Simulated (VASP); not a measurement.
A run of VASP 6.6.1:

INCAR

```
PREC = Accurate ; ENCUT = 520
EDIFF = 1E-6 ; ISMEAR = 0
SIGMA = 0.02 ; LREAL = False
LASPH = True ; NELM = 100
ALGO = Normal ; ISIF = 2
LWAVE = False ; LCHARG = False
GGA = PE ; NBANDS = 20
```

KPOINTS

```
regular mesh
0
Gamma
  8 8 4
```

The input POSCAR:

```
CsHF2
1.0
    3.2258680940     -1.9436268836      0.0000000000
    3.2258680940      1.9436268836      0.0000000000
   -3.1998433069      0.0000000000      5.3203417450
Cs H F
1 1 2
Direct
    0.0000000000      0.0000000000      0.0000000000
    0.0000000000      0.0000000000      0.5000000000
    0.2098030000      0.2098030000      0.7507020000
    0.7901970000      0.7901970000      0.2492980000
```

Potentials or basis: VASP PAW PBE potentials, release 64 (Cs_sv, H, F).

Command:

```console
$ cat potpaw_PBE.64/Cs_sv/POTCAR potpaw_PBE.64/H/POTCAR potpaw_PBE.64/F/POTCAR > POTCAR
$ mpirun -np 1 vasp_std > vasp.out
```

Hardware: 1 thread of Intel(R) Xeon(R) 6975P-C (Granite Rapids), on a shared host.

Question: Estimate the wall time of this run.

Answer: It took 36 s on 1 thread of Intel(R) Xeon(R) 6975P-C (Granite Rapids) (shared host), peak memory 0.24 GiB. Counts: scf iterations 14, k points 78.
